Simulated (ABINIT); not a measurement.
Runs of ABINIT 10.8.3 (patched build) on HgS. Symmetry: Fm-3m, No. 225, cubic system. Conventional cell: a = 5.582 Å, b = 5.582 Å, c = 5.582 Å, α = 90.00°, β = 90.00°, γ = 90.00°. Hg (site symmetry m-3m) is surrounded by 6 S at 2.79 Å. S (site symmetry m-3m) is surrounded by 6 Hg at 2.79 Å. Measurements of this composition are mostly on another form, of space group No. 152.

```tsv
task	level	potentials or basis	spin	k mesh	cutoff (eV)	fine-grid cutoff	dispersion computed by	mesh quality	gap on the mesh (eV)	pressure (GPa)	V0 of scaled cells (Å³/atom)	B0 (GPa)
band structure	LDA	JTH PAW LDA v2.0	off	8 × 8 × 8	544	1088.46 eV	-	not flagged	none	-7.1	-	-
band structure	PBEsol	PseudoDojo NC SR PBEsol v0.4.1 standard	off	8 × 8 × 8	898	-	-	not flagged	none	(b)	-	-
equation of state	PW91	JTH PAW PBE v2.0	off	8 × 8 × 8	544	1088.46 eV	-	not flagged	-	-	21.58	68
equation of state	RPBE+D3	JTH PAW PBE v2.0	off	8 × 8 × 8	544	1088.46 eV	simple-dftd3 1.7.0	not flagged	-	-	21.21	(c)
band structure	SOGGA	JTH PAW PBE v2.0	SOC, no magnetisation	8 × 8 × 8	544	1088.46 eV	-	not flagged	none	(a)	-	-
band structure	r2SCAN	JTH PAW LDA v2.0	off	8 × 8 × 8	653	1251.72 eV	-	not flagged	none	-2.5	-	-
band structure	PBEsol	JTH PAW PBE v2.0	SOC, no magnetisation	8 × 8 × 8	544	1088.46 eV	-	not flagged	none	-5.3	-	-
single point	r2SCAN	JTH PAW PBE v2.0	off	5 × 5 × 5	653	1251.72 eV	-	coarse	none	-2.0	-	-
```

Alike in all rows: cell as given; smearing fermi-dirac 0.05 eV.

Fill in the values left out.

(a) -6.6; (b) -5.0; (c) 66.

Caveats: some runs use coarse meshes; the PAW data sets were made with another functional, which shifts forces and pressure a little (some runs); spin-orbit coupling is left out, which moves the levels of the heavy elements (some runs); pressures at fixed basis lie under the slope of the energies (some runs).

A k mesh can miss the band edges, and rows without SOC leave out spin-orbit coupling on Hg.

A gap of «none» marks a metal or a gap under the smearing width.

The runs don't all hold the same shells in valence.

Run times: 8 timed runs behind this (inputs of 2 atoms) needed 62 s to 12 min of wall time each (median 3.5 min), on one thread of Arm Neoverse V1. Of these: r2SCAN single point, 62 s; LDA band structure, 80 s; PW91 equation of state, 2.7 min; RPBE+D3 equation of state, 4.3 min; PBEsol band structure with spin-orbit coupling, 8 min; SOGGA band structure with spin-orbit coupling, 12 min. Launch command of the longest: `abinit run.abi > log 2>&1`. This isn't a like-for-like benchmark. The hosts were shared with other jobs, which can slow a run.
